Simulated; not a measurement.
# Gd2Mo2C3 (C2/m): zero-pressure volume and bulk modulus with PBE + D4

One table from this session's results is given with a row withheld; the runs are named, their logs left out.

Computed with an electronic-structure code (DFT PBE + D4 with U = 6 eV on Gd 4f, scalar-relativistic, plane waves, PAW, unless a step's input says otherwise).

4 further runs of the same task are left out: 2 that didn't finish, 2 set aside as unsound or not needed. Runs told in other sessions of the task aren't counted.

### Starting point

It takes space group C2/m (No. 12, monoclinic). Conventional cell: a = 11.880 Å, b = 3.361 Å, c = 5.758 Å, α = 90.00°, β = 113.40°, γ = 90.00°. Gd (site symmetry m) is surrounded by 5 C at 2.47 to 2.57 Å. Around Mo (site symmetry m) lie 4 C at 2.06 to 2.15 Å. Around C (site symmetry m) lie 3 Mo at 2.10 to 2.15 Å and 3 Gd at 2.47 to 2.57 Å. Around C (site symmetry 2/m) lie 2 Mo at 2.06 Å and 4 Gd at 2.57 Å.

Coordinates:

```cif
data_structure
_symmetry_space_group_name_H-M 'C2/m'
_symmetry_Int_Tables_number 12
_cell_length_a 11.8802
_cell_length_b 3.3607
_cell_length_c 5.7576
_cell_angle_alpha 90.000
_cell_angle_beta 113.395
_cell_angle_gamma 90.000
_cell_volume 210.97
loop_
_atom_site_label
_atom_site_type_symbol
_atom_site_symmetry_multiplicity
_atom_site_Wyckoff_symbol
_atom_site_fract_x
_atom_site_fract_y
_atom_site_fract_z
_atom_site_occupancy
Gd1 Gd 4 i 0.39151 0.00000 0.68042 1
Mo1 Mo 4 i 0.15833 0.00000 0.82466 1
C1 C 4 i 0.24971 0.00000 0.23057 1
C2 C 2 c 0.50000 0.50000 0.50000 1
```

An earlier run on this cell at PBE+U (U_eff = 6 eV on Gd 4f) gave 1.99 GPa at 15.070 Å³/atom (8×8×4 mesh), no gap, spin moments in the atoms' spheres Gd 6.94, -6.94 μB. The large moments point both ways and cancel.

The first run:

File input.yaml:

```yaml
crystal:
  lattice:
    - [5.9400590526, -1.6803362165, -0.0141205745]
    - [5.9400590526, 1.6803362165, -0.0141205745]
    - [-2.2735805075, 0.0, 5.289633138]
  atoms:
    - { symbol: Gd, position: [0.3915093044, 0.3915093044, 0.1804232783], spin: 7.64 }
    - { symbol: Gd, position: [0.6084907382, 0.6084907382, 0.8195767917], spin: -7.64 }
    - { symbol: Mo, position: [0.1583255299, 0.1583255299, 0.3246585993] }
    - { symbol: Mo, position: [0.8416744237, 0.8416744237, 0.675341352] }
    - { symbol: C, position: [0.2497069381, 0.2497069381, 0.7305685623] }
    - { symbol: C, position: [0.7502930697, 0.7502930697, 0.2694314491] }
    - { symbol: C, position: [-3.9e-09, -3.9e-09, -3.27e-08] }
basis:
  ecutwfc: 420
  ecutrho_ratio: 4
kpoints:
  mp_grid: { grid: [8, 8, 4] }
hamiltonian:
  xc: pbe
  dispersion: d4
  hubbard: { sites: [{ species: Gd, l: f, u_eff: 6.0 }] }
scf:
  occupations: { method: gaussian, width: 0.05 }
  lower_state_search: "off"
output:
  forces: true
  stress: true
  eigenvalues: true
  populations: true
magnetization:
  spin_polarized: true
relax:
  f_tol: 0.02
  max_steps: 40
  cell: { stress_tol: 0.2, fix: [volume] }
checkpoint:
  read: start.run
  write: ck
  compress: false
  write_wavefunctions: false
  write_every: 100000
```

start.run holds the state of a PBE+U run on this cell.

Command:

```sh
> dft run input.yaml --threads 8 --pin off --max-ram 12288MiB --backend cpu --events-out ev --progress --plain --runs-dir out
```

Steps of the session up to this table: At the given cell; Stepping to 14.870 Å³/atom; Volume × 0.98 of the new zero; Volume × 1.02 of the new zero; Volume × 0.96 of the new zero; Volume × 1.04 of the new zero.

One of the session's tables, all rows but one given; the rest of the session is left out.

It belongs to the step «Energy and pressure against volume». 

```
volume (Å³/atom)  energy (meV/atom)  pressure (GPa)
          14.275              12.74            7.06
          14.572               3.13            3.37
          14.870               0.00            0.05
          15.167                  ?               ?
          15.464              10.73           -5.63
```

Estimate the missing values for volume (Å³/atom) = 15.167.

Worked estimate for «energy (meV/atom)». A straight line through the neighbours (14.870, 0.00) and (15.464, 10.73) gives 0.00 + (10.73 − 0.00) × (15.167 − 14.870) / (15.464 − 14.870) = 5.37; a parabola fitted to 3 rows on both sides gives 2.54.

As computed: energy (meV/atom): 2.73; pressure (GPa): -2.94. In «energy (meV/atom)» the line misses by +2.64 and the parabola by -0.19.

Caveats from the session: Warnings in the runs' records: filled band counts differ across k points.

Time and hardware: 7 of the runs behind this (inputs of 7 atoms) needed 41 to 96 s of wall time each (median 93 s), on 8 threads of Arm Neoverse V2. Among them: PBE+U fixed-volume relaxation, 52 s. The hosts were shared, and the program was a development build.
